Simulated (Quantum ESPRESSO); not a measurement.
# Te2Pd (Merenskyite): phonons with PBEsol

The system is Te2Pd (Merenskyite).

```
Te Pd
1.0
     4.03650    0.00000    0.00000
    -2.01825    3.49571    0.00000
     0.00000    0.00000    5.12620
Te Pd
2 1
Cartesian
  2.0183 1.1652 3.8446
  0.0000 2.3305 1.2815
  0.0000 0.0000 0.0000
```

```json
{
  "Program": "Quantum ESPRESSO 7.5",
  "Task": "phonons",
  "Functional": "PBEsol",
  "Potentials or basis": "GBRV 1.5 PBEsol",
  "Cutoff": "612 eV",
  "Density cutoff": "4898 eV",
  "k mesh": "8 × 8 × 5",
  "Occupations": "cold, width 0.272 eV",
  "Spin": "no spin polarisation",
  "Mixing beta": "0.5",
  "Most SCF iterations": "120",
  "SCF threshold": "6e-10 Ry"
}
```

* Relaxed volume: 23.99 Å³/atom
* Relaxed cell: a = 4.053 Å, b = 4.053 Å, c = 5.060 Å, α = 90.00°, β = 90.00°, γ = 120.00°
* Space group after relaxing (to 0.05 Å): P-3m1 (No. 164)
* Pressure after relaxing: 0.0 GPa
* Band gap on the k mesh: none (metal or under the smearing width)
* Highest phonon frequency at Γ: 189 cm⁻¹

The path:
| step | energy change (eV) | largest force (eV/Å) | pressure (GPa) | volume (Å³) |
| --- | --- | --- | --- | --- |
| 1 | 0.0000 | 0.9138 | 3.48 | 72.33 |
| 2 | -0.0454 | 0.5562 | 0.80 | 73.62 |
| 3 | -0.0642 | 0.2728 | -0.94 | 74.31 |
| 4 | -0.0724 | 0.1400 | -1.38 | 74.18 |
| 5 | -0.0825 | 0.0007 | -1.30 | 73.43 |
| 6 | -0.0876 | 0.0659 | -0.59 | 72.38 |
| 7 | -0.0884 | 0.0337 | -0.17 | 72.06 |
| 8 | -0.0886 | 0.0034 | 0.02 | 71.98 |
| 9 | -0.0886 | 0.0005 | 0.03 | 71.98 |
| 10 | -0.0886 | 0.0018 | 0.03 | 71.98 |
| 11 | -0.0886 | 0.0023 | 0.03 | 71.98 |
| 12 | -0.0887 | 0.0021 | 0.02 | 71.98 |
| 13 | -0.0887 | 0.0009 | 0.01 | 71.98 |
| 14 | -0.0887 | 0.0002 | 0.00 | 71.98 |

Final structure:
```
CELL_PARAMETERS angstrom
4.05296 0.00000 0.00000
-2.02648 3.50997 0.00000
0.00000 0.00000 5.05967
ATOMIC_POSITIONS crystal
Te 0.66667 0.33333 0.73047
Te 0.33333 0.66667 0.26953
Pd 0.00000 0.00000 0.00000
```

Levels at points of the mesh, in eV from the Fermi level:
| k point | band 11 | band 12 | band 13 | band 14 | band 15 | band 16 | band 17 | band 18 |
| --- | --- | --- | --- | --- | --- | --- | --- | --- |
| (0.00, 0.00, 0.00) | -2.30 | -0.10 | -0.10 | 0.52 | 0.52 | 1.88 | 2.92 | 5.10 |
| (0.00, -0.50, 0.00) | -3.09 | -3.01 | -2.80 | -2.36 | -0.04 | 2.45 | 3.87 | 5.90 |

Phonon frequencies in cm⁻¹ (negative: imaginary):
| q point | frequencies |
| --- | --- |
| (0.000, 0.000, 0.000) | -4 -4 -3 80 80 135 174 189 189 |

Optical modes at Γ, degenerate ones joined:
| cm⁻¹ | components | symmetry | active in |
| --- | --- | --- | --- |
| 80 | 2 | Eg | Raman |
| 135 | 1 | A1g | Raman |
| 174 | 1 | A2u | IR |
| 189 | 2 | Eu | IR |

It took 17 min on 1 thread of Intel(R) Xeon(R) Platinum 8488C (Sapphire Rapids), with other jobs on the host, peak memory 0.27 GiB.

Caveat: the mesh is thin for the phonons of a metal; the layers were relaxed without a dispersion term, so their spacing and the soft interlayer modes are unreliable. The run has no spin-orbit coupling, so splittings on Te are missing.
